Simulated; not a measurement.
**Si3N4 with phosphorus replacing N — gradients around a point defect**

Defect: phosphorus replacing N, neutral cell, 42 atoms; a supercell of Si3N4 (space group P6_3/m) built from a COD entry (perhaps calculated rather than measured), with the ions relaxed around the defect (PBE).

Space group P-6 (No. 174); a = 7.6044, c = 8.7189 Å, γ = 120.00°.

```csv
site,Wyckoff,site symmetry,x,y,z
Si1,3j,m..,0.7872,0.1446,0.0000
Si2,6l,1,0.7656,0.1723,0.3349
Si4,6l,1,0.5912,0.7605,0.1708
Si5,3k,m..,0.5920,0.7628,0.5000
N19,3j,m..,0.0396,0.3263,0.0000
N20,6l,1,0.0248,0.3413,0.3353
N22,6l,1,0.7149,0.0201,0.1740
N23,3k,m..,0.7054,0.0259,0.5000
P,1e,-6..,0.6667,0.3333,0.0000
N38,2i,3..,0.6667,0.3333,0.3387
N40,2h,3..,0.3333,0.6667,0.1667
N41,1d,-6..,0.3333,0.6667,0.5000
```

One atom of each set is listed.

Level of theory: DFT, PBE, plane waves and PAW, scalar-relativistic, 420 eV cutoff, Γ-centred 3×3×2 k-points, Fermi–Dirac smearing 0.01 eV.

C_Q = eQV_zz/h, which is 24.18 MHz for Q = 1 b and V_zz = 10²¹ V/m²; η = (V_xx − V_yy)/V_zz.

Moments used: Q(14N) = 20.44 mb. A dash for C_Q marks nuclei without such a moment.

The last gradient column comes from a run on the pure host: its own cell of 14 atoms at the same lattice, PBE, 4×4×10 k-points, ions relaxed with PBE. Small differences can come from the two k-meshes. Its pressure is 6 GPa.

(1) List the sites by distance from the defect with their parameters.

## Answers

(1) The run is not spin-polarised.

```
site  atoms alike  distance (Å)  V_zz (10²¹ V/m²)     η  C_Q (MHz)  V_zz (η) in the pure host
   P            1          0.00             -6.95  0.00          –             N -4.89 (0.00)
 Si1            3          2.05              1.16  0.52          –                0.97 (0.42)
 N19            3          2.86             -4.30  0.26      -2.12               -4.94 (0.07)
 N38            2          2.95             -5.11  0.00      -2.53               -4.89 (0.00)
 N22            6          3.00             -4.35  0.35      -2.15               -4.94 (0.07)
 Si2            6          3.39             -1.42  0.76          –                0.97 (0.42)
 Si4            6          3.87              1.55  0.04          –                0.97 (0.42)
 N20            6          3.97             -4.88  0.12      -2.41               -4.94 (0.07)
 N40            2          4.62             -4.97  0.00      -2.46               -4.89 (0.00)
 N23            3          5.02             -4.83  0.04      -2.39               -4.94 (0.07)
 Si5            3          5.64              0.76  0.51          –                0.97 (0.42)
 N41            1          6.19             -4.67  0.00      -2.31               -4.89 (0.00)
```

Against the pure host, among the host's own atoms, the gradient tensor moves most on N19 at 2.86 Å, by 2.25 along its most changed direction (V_zz from -4.94 to -4.30); on N41, the farthest listed (6.19 Å), it moves by 0.23. On Si2 the largest value lies along another axis than in the host, so the two V_zz can't be compared directly.

The impurity has 3 Si at 2.05 Å.

The defect repeats with the cell of 42 atoms, so it feels its images. N40, N23, Si5 and N41 lie about as near to a second image as to the first, so V_zz and η there (zeros too) aren't those beside a lone defect. The relaxation keeps the site symmetry -6 of the start, so the impurity can't leave its site; a start off the site could end lower. The cell keeps the host's lattice, and with the defect in it the PBE pressure is 13 GPa.

The relaxation (6 steps) took 1.9 min of wall time (1.9 min of CPU time) and 1.1 GiB at its peak, on 1 thread of Intel Xeon 6975P-C (Granite Rapids) (x86_64; 32 cores open to the job, memory cap 3.0 GiB, no GPU), a shared host with a load of 0.8 a core.
